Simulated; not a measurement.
Input and command of a calculation (plane waves; scalar-relativistic PAW potentials unless the input names others):

```yaml
crystal:
  lattice:
    - [3.3872559575, 0.0, 0.0]
    - [-1.6936279787, 2.9334497083, 0.0]
    - [0.0, 0.0, 5.7579570744]
  atoms:
    - { symbol: Ti, position: [0.0, 0.0, 0.0] }
    - { symbol: S, position: [0.3333333333, 0.6666666667, 0.2475039926] }
    - { symbol: S, position: [0.6666666667, 0.3333333333, 0.7524960074] }
basis:
  ecutwfc: 420
kpoints:
  mp_grid: { grid: [1, 1, 1] }
hamiltonian:
  xc: pbe
  dispersion: d3bj
scf:
  occupations: { method: gaussian, width: 0.1 }
  max_iter: 100
output:
  forces: true
  eigenvalues: true
  stress: true
```

```bash
dft run input.yaml --threads 1 --pin off --max-ram 2560MiB --backend cpu --events-out ev --progress --plain --runs-dir out
```

Abridged log:
```
Pseudopotentials: kind: paw
Pseudopotential: Ti, paw, valence charge 12, recommended cutoff 420 eV (normal)
Pseudopotential: S, paw, valence charge 6, recommended cutoff 420 eV (normal)
Functional definition: PBE
Crystal: 3 atoms, lattice volume = 57.213 Å³
Basis set: ecut = 420 eV, 1135 PW (Γ), exchange–correlation on 48×48×80 points (8 copies of the dense FFT grid, shifted against one another)
Bands: 16, of which v1, the nominal top of the filled ones, is band 12 counted from 1 (11 counted from 0)
Symmetry: 12 space group operations
Space group: P-3m1 (ITA 164), of the structure as read, at distance tolerance 3.9e-5 Å
k-points: 1
Initial density: superposition of atomic densities (neutral atoms: chi_scale 0, normalization atom), corrected by the library's trained network
Initial wavefunctions: pseudopotential atomic-orbital guess
Functional: x = pbe(κ = 0.804, μ = 0.21951497), c = pbe(β = 0.06672455)
SCF iter   1: F=—  HF=-4298.154830 eV  |F-HF|=—  |Δ(HF+E_count)|=         —  Δρ=6.13e-2  dr2=2.54e0  ethr=1.77e-3  ⟨swp⟩=5.0  Hψ=83  notcnv=0
SCF iter   2: F=—  HF=-4297.582594 eV  |F-HF|=—  |Δ(HF+E_count)|=   5.72e-1  Δρ=2.39e-2  dr2=5.05e-1  ethr=1.77e-3  ⟨swp⟩=3.0  Hψ=36  notcnv=0
SCF iter   3: F=—  HF=-4297.607883 eV  |F-HF|=—  |Δ(HF+E_count)|=   2.53e-2  Δρ=1.26e-2  dr2=9.65e-2  ethr=1.77e-3  ⟨swp⟩=2.0  Hψ=26  notcnv=0
SCF iter   4: F=—  HF=-4297.605675 eV  |F-HF|=—  |Δ(HF+E_count)|=   2.21e-3  Δρ=3.98e-3  dr2=7.20e-3  ethr=4.02e-4  ⟨swp⟩=2.0  Hψ=26  notcnv=0
SCF iter   5: F=—  HF=-4297.606239 eV  |F-HF|=—  |Δ(HF+E_count)|=   5.64e-4  Δρ=1.86e-3  dr2=3.02e-3  ethr=3.00e-5  ⟨swp⟩=1.0  Hψ=16  notcnv=0
SCF iter   6: F=—  HF=-4297.606510 eV  |F-HF|=—  |Δ(HF+E_count)|=   2.71e-4  Δρ=1.16e-3  dr2=1.27e-3  ethr=1.26e-5  ⟨swp⟩=1.0  Hψ=16  notcnv=0
SCF iter   7: F=—  HF=-4297.606567 eV  |F-HF|=—  |Δ(HF+E_count)|=   5.69e-5  Δρ=5.55e-4  dr2=2.91e-4  ethr=5.28e-6  ⟨swp⟩=1.0  Hψ=16  notcnv=0
SCF iter   8: F=—  HF=-4297.606555 eV  |F-HF|=—  |Δ(HF+E_count)|=   1.18e-5  Δρ=1.18e-4  dr2=1.18e-5  ethr=1.21e-6  ⟨swp⟩=1.0  Hψ=16  notcnv=0
SCF iter   9: F=—  HF=-4297.606545 eV  |F-HF|=—  |Δ(HF+E_count)|=   9.85e-6  Δρ=1.06e-4  dr2=1.12e-5  ethr=4.93e-8  ⟨swp⟩=1.0  Hψ=16  notcnv=0
SCF iter  10: F=—  HF=-4297.606545 eV  |F-HF|=—  |Δ(HF+E_count)|=   2.02e-7  Δρ=6.04e-5  dr2=3.62e-6  ethr=4.68e-8  ⟨swp⟩=1.0  Hψ=16  notcnv=0
SCF iter  11: F=—  HF=-4297.606545 eV  |F-HF|=—  |Δ(HF+E_count)|=   1.14e-7  Δρ=1.48e-5  dr2=2.25e-7  ethr=1.51e-8  ⟨swp⟩=1.0  Hψ=16  notcnv=0
SCF iter  12: F=-4297.606545 eV  HF=-4297.606545 eV  |F-HF|=1.02e-9  |Δ(HF+E_count)|=   7.20e-9  Δρ=1.19e-6  dr2=1.16e-9  ethr=4.17e-10  ⟨swp⟩=3.0  Hψ=46  notcnv=0
SCF 1 converged in 12 iterations: F = -4297.606545 eV  dr2 = 1.16e-9
SCF converged after 12 iterations
Free energy (F): -4297.606545 eV
Harris-Foulkes:  -4297.606545 eV  (|F-HF|=1.02e-9)
Internal energy: -4297.538015 eV  (E = F + TS)
E sigma→0 (E₀):  -4297.572280 eV
Entropy (-TS):   -0.068530 eV (-22.843 meV/atom)
Fermi energy:    8.817015 eV
  E_disp       = -1.155632  (pairwise vdW)
--- Forces (eV/Å), atoms counted from 1 ---
  atom   1  Ti     0.00000000     0.00000000     0.00000000
  atom   2  S      0.00000000     0.00000000    -3.78455860
  atom   3  S      0.00000000     0.00000000     3.78455860
--- Stress (GPa, compression-positive) ---
       49.810813       0.000000       0.000000
        0.000000      49.810813       0.000000
        0.000000       0.000000       8.559461
  P = ⅓ Tr σ = 36.0604 GPa (360.604 kbar)
```

Question: What is wrong with this input?

Answer: The fault is one k-point for a small cell (kpoints.mp_grid.grid: [12, 12, 8] → [1, 1, 1], the first being the value of the sound run). Setting it back cures it. The run converged all the same, with an energy at zero smearing 3.8 eV/atom above the reference's, pressure 36.06 GPa, largest force 3.785 eV/Å, gap on the mesh 0.24 eV, so convergence alone doesn't show that an input is right. A reference run on usual settings, whose relaxation ended at this geometry, converged, and the end of its own relaxation has pressure -1.67 GPa, largest force 0.001 eV/Å, no gap on the mesh (its cell was held, or driven to that pressure on purpose).

The run took 0.61 s on 1 thread of Arm Neoverse V1 (shared host), peak memory 0.26 GiB.